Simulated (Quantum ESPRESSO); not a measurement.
A run of Quantum ESPRESSO 7.5:

The input pw.in:

```
&CONTROL
  calculation = 'scf'
  prefix = 'pwscf'
  outdir = './tmp'
  pseudo_dir = './pseudo'
  tprnfor = .true.
  disk_io = 'nowf'
/
&SYSTEM
  ibrav = 0
  nat = 3
  ntyp = 2
  ecutwfc = 70
  nbnd = 16
  input_dft = 'hse'
  occupations = 'fixed'
  nqx1 = 5
  nqx2 = 5
  nqx3 = 3
  ecutfock = 140
/
&ELECTRONS
  conv_thr = 1d-07
  electron_maxstep = 120
  mixing_beta = 0.5
  adaptive_thr = .true.
/
ATOMIC_SPECIES
Zr    91.2240 Zr_ONCV_PBE-1.2.upf
Se    78.9710 Se_ONCV_PBE-1.2.upf
CELL_PARAMETERS angstrom
   3.7980000000    0.0000000000    0.0000000000
  -1.8990000000    3.2891644836    0.0000000000
   0.0000000000    0.0000000000    6.1920000000
ATOMIC_POSITIONS crystal
Zr     0.0000000000    0.0000000000    0.0000000000
Se     0.6666666667    0.3333333333    0.7500000000
Se     0.3333333333    0.6666666667    0.2500000000
K_POINTS automatic
5 5 3 0 0 0
```

Potentials or basis: SG15 PBE 1.2.

Launch:

```console
$ OMP_NUM_THREADS=1 mpirun -n 2 pw.x -nk 2 -in pw.in > pw.out
```

Hardware: 2 MPI ranks on Arm Neoverse V1, with other jobs on the host.

Problem. Estimate the wall time of this run.

Solution. Run time: 11 min on 2 MPI ranks on Arm Neoverse V1, with other jobs on the host, peak memory 1.5 GiB a rank. Counts: scf iterations 17, k pools 2, bands 16, k points 12, g dense 41289.
